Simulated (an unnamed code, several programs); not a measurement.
In₂HgTe₄ (started from an entry of an open crystallographic database), relaxed with r2SCAN in the unnamed code (plane waves, PAW): it is tetragonal, I-4 (No. 82); conventional cell a = 6.355 Å, c = 12.573 Å, 36.27 Å³ an atom. Around In lie 4 Te at 2.82 Å; around Hg lie 4 Te at 2.86 Å; around Te lie 2 In at 2.82 Å and 1 Hg at 2.86 Å. The cell was then scaled with its shape and fractional coordinates held, which makes it stiffer than a relaxed compression. Calculated for a static, non-magnetic cell.

```tsv
V (Å³/atom)	E (meV/atom)
34.097	18.63
35.185	4.34
36.274	0.00
38.450	15.03
```

Task: Pass a cubic E = c₀ + c₁u + c₂u² + c₃u³, with u = V − 36.002 Å³, through these points.

Result: c₀ = 0.23, c₁ = -1.857, c₂ = 3.715, c₃ = -0.1990 (meV and Å³).

Task: Where is the minimum, and what bulk modulus follows?

Result: dE/du = 0 at u = +0.255, so V₀ = 36.26 Å³. B = V₀ d²E/dV² = 36.26 × (2c₂ + 6c₃u) = 36.26 × 7.125 = 258 meV/Å³, and 1 meV/Å³ is 0.16022 GPa: 41 GPa. A third-order Birch-Murnaghan fit to all five points gives 36.26 Å³ and 41 GPa.

Task: Predict the energy and the pressure at the withheld volume, 37.362 Å³.

Result: With u = +1.360: E ≈ 4.08 meV and P = −dE/dV ≈ -1.14 GPa. The run gives 4.01 meV and, from its stress, -1.14 GPa.

Time and hardware: 5 of the runs behind this (r2SCAN single point; inputs of 7 atoms) took 56 to 64 s of wall time each (median 60 s), on 2 threads of Arm Neoverse V1. Launch command: `dft run input.yaml --threads 2 --pin off --max-ram 3686MiB --backend cpu --events-out ev --progress --plain --runs-dir out`. The hosts were shared, so the times are rough. The unnamed code was a development build.
